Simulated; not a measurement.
## Property card for NbIr3

These are results of DFT PBE, scalar-relativistic, plane waves, PAW, not measurements.

Plane waves to 420 eV, a k mesh through Γ of 12×12×12 on the computed 4-atom cell and Gaussian smearing (0.10 eV); no spin polarisation.

The structure is relaxed at this level of theory with its symmetry kept. Whether it is the stable form of this composition wasn't checked.

```xyz
4
Lattice="3.9216 0.0000 0.0000 0.0000 3.9216 0.0000 0.0000 0.0000 3.9216" Properties=species:S:1:pos:R:3 pbc="T T T"
Nb    0.0000    0.0000    0.0000
Ir    0.0000    1.9608    1.9608
Ir    1.9608    0.0000    1.9608
Ir    1.9608    1.9608    0.0000
```

```json
{
 "Space group": "Pm-3m (No. 221)",
 "Volume per atom": "101.7 bohr³",
 "Formation energy from the elements' standard states (uncorrected)": "-0.616 eV/atom",
 "Kohn–Sham band gap": "none (metal)",
 "Density of states at the Fermi level": "1.35 states/eV per cell",
 "Löwdin character within 0.5 eV of the Fermi level": "Ir 5d 76 %, Nb 4d 15 %, unprojected 5 %",
 "Bulk modulus": "314 GPa",
 "Its pressure derivative": "4.8",
 "Bader charges (e)": "Nb (1 in the cell) 1.57, Ir (3 in the cell) -0.52"
}
```

Spin-orbit coupling is left out, which matters for the bands of heavy elements.

Time and hardware: 11 of the runs behind this took 4.8 s to 2.1 min of wall time each (median 16 s), on 1 to 2 threads of Intel Xeon at 2.5 GHz (Skylake/Cascade Lake), where recorded. Some hosts were shared with other jobs. The program was a development build.
